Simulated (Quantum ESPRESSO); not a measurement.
Runs of Quantum ESPRESSO 7.5 on ZnSe (Stilleite). The structure is cubic, space group F-43m (No. 216). Conventional cell: a = 5.668 Å, b = 5.668 Å, c = 5.668 Å, α = 90.00°, β = 90.00°, γ = 90.00°. Se (site symmetry -43m) is surrounded by 4 Zn at 2.45 Å. Around Zn (site symmetry -43m) lie 4 Se at 2.45 Å. 

| level | potentials or basis | k mesh | cutoff (eV) | k mesh of the self-consistent run | mesh quality | gap on the mesh (eV) |
| --- | --- | --- | --- | --- | --- | --- |
| PBE | PseudoDojo 0.4.1 SR PBE standard | 8 × 8 × 8 | 1170 | 8 × 8 × 8 | not flagged | 1.29 |
| PBE | PseudoDojo 0.4 SR PBE stringent | 2 × 2 × 2 | 1415 | 8 × 8 × 8 | coarse | 1.29 |
| PBE | PseudoDojo 0.4.1 SR PBE standard | 2 × 2 × 2 | 1170 | 8 × 8 × 8 | coarse | 1.29 |
| PBE | unnamed-code NC SR PBE | 6 × 6 × 6 | 1170 | 8 × 8 × 8 | not flagged | 1.29 |
| PBE | PseudoDojo 0.4.1 SR PBE standard | 2 × 2 × 2 | 1401 | 8 × 8 × 8 | coarse | 1.29 |
| PBE | PseudoDojo 0.4.1 SR PBE standard | 2 × 2 × 2 | 993 | 8 × 8 × 8 | coarse | 1.29 |
| PBE | PseudoDojo 0.4.1 SR PBE standard | 2 × 2 × 2 | 531 | 8 × 8 × 8 | coarse | 0.55 |
| PBE | PseudoDojo 0.4.1 SR PBE standard | 12 × 12 × 12 | 1170 | 12 × 12 × 12 | not flagged | 1.29 |
| PBE | PseudoDojo 0.4.1 SR PBE standard | 2 × 2 × 2 | 639 | 8 × 8 × 8 | coarse | 1.12 |
| PBE | PseudoDojo 0.4 SR PBE stringent | 4 × 4 × 4 | 1415 | - | coarse | 1.28 |
| PBEsol | PseudoDojo 0.4.1 SR PBEsol standard | 2 × 2 × 2 | 1170 | 8 × 8 × 8 | coarse | (a) |

Alike in all rows: task single point; no spin polarisation; cell as given; smearing fixed.

Problem. Estimate the missing entries.

Solution. (a) 1.17.

Caveats: some runs use coarse meshes.

A k mesh can miss the band edges, and the runs leave out spin-orbit coupling on Se.

Not every run made on this cell is shown here.

Wall time of the runs with 2 atoms in the input: PBE single point (10 runs), 14 s to 3.6 min each; PBEsol single point, 65 s. They ran on one thread of various AMD EPYC and Arm Neoverse processors. Each time covers all that its run computed. The hosts were shared, so the times are rough.
